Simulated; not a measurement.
Input of a run:

File input.yaml:

```yaml
crystal:
  lattice:
    - [0.0, 2.7475, 3.04]
    - [2.59, 0.0, 3.04]
    - [2.59, 2.7475, 0.0]
  atoms:
    - { symbol: Tl, position: [0.0, 0.0, 0.0] }
    - { symbol: F, position: [0.5, 0.5, 0.5] }
kpoints:
  mp_grid: { grid: [8, 8, 8] }
scf:
  occupations: { method: fermi_dirac, width: 0.05 }
hamiltonian:
  xc: blyp
  dispersion: d4
  pseudopotentials: { kind: all_electron, lapw: { basis_error: 0.001 } }
output:
  forces: true
  stress: true
relax:
  f_tol: 0.01
  max_steps: 60
  cell: {}
```

Potentials or basis: all-electron LAPW, scalar-relativistic.

Command:

```sh
$ dft run input.yaml --threads 1 --pin off --max-ram 3072MiB --backend cpu --events-out ev --progress --plain --runs-dir out
```

Question: Estimate the relaxed cell.

Answer: a = 4.057 Å, b = 4.055 Å, c = 4.054 Å, α = 60.03°, β = 59.99°, γ = 59.97°.

Question: Predict the relaxed volume.

Answer: 23.58 Å³/atom.

Question: Estimate the band gap on the k mesh.

Answer: 2.46 eV.

Question: What does it give for the space group after relaxing (to 0.05 Å)?

Answer: Fm-3m (No. 225).

Final structure:
```xyz
2
Lattice="0.0000 2.8681 2.8692 2.8656 0.0000 2.8692 2.8656 2.8681 0.0000" Properties=species:S:1:pos:R:3 pbc="T T T"
Tl    0.0000    0.0000    0.0000
F     2.8656    2.8681    2.8692
```

Caveat: spin-orbit coupling is left out, which as a rule narrows the gap of such compounds by several tenths of an eV. A k mesh can miss the band edges.

Time and hardware: a run of the BLYP+D4 cell relaxation behind this (2 atoms in its input) took 2.9 min of wall time on one thread of Arm Neoverse V2, with a peak memory of 0.49 GiB. The host was shared with other jobs. The program was a development build.
